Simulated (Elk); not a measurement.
# Cd in Elk: convergence with k mesh

Cd:

```
CELL_PARAMETERS angstrom
1.60803 0.92840 2.44929
-1.60803 0.92840 2.44929
0.00000 -1.85679 2.44929
ATOMIC_POSITIONS crystal
Cd 0.00000 0.00000 0.00000
```

This isn't the form of Cd at room conditions, which is hcp.

- Program: Elk 11.2.3 (patched build)
- Task: convergence study
- Functional: LDA
- Potentials or basis: APW+lo
- rgkmax: 8
- k mesh: 2 × 2 × 2
- Occupations: fermi-dirac, width 0.05 eV
- Spin: no spin polarisation

These are the settings of the first run; the series varies k mesh, with any setting tied to it.

Hardware: 4 threads of Arm Neoverse V1 (shared host).

Question: The values tried are 2 × 2 × 2, 4 × 4 × 4, 5 × 5 × 5, 6 × 6 × 6, 8 × 8 × 8, 10 × 10 × 10, 12 × 12 × 12, 14 × 14 × 14, loosest first. From which on does the energy stay within 1 meV/atom of the tightest run that finished?

Answer: From 12 × 12 × 12 on.

```csv
k mesh,"energy less the tightest run, at zero smearing (meV/atom)",SCF cycles,CPU time (s),peak memory (GiB)
2 × 2 × 2,1373.36,17,3.4,0.07
4 × 4 × 4,-158.84,17,5.3,0.07
5 × 5 × 5,36.31,17,6.4,0.07
6 × 6 × 6,55.45,17,9.2,0.07
8 × 8 × 8,-6.38,17,16,0.07
10 × 10 × 10,-2.97,17,27,0.08
12 × 12 × 12,0.95,17,42,0.08
14 × 14 × 14,0.00,17,63,0.08
```

Meshes of other sizes hit other points, so gaps and Fermi surfaces needn't settle smoothly. The tightest run that finished is the yardstick and may itself not be fully converged.

Caveat, for the tightest run too: some core charge leaks from the spheres.
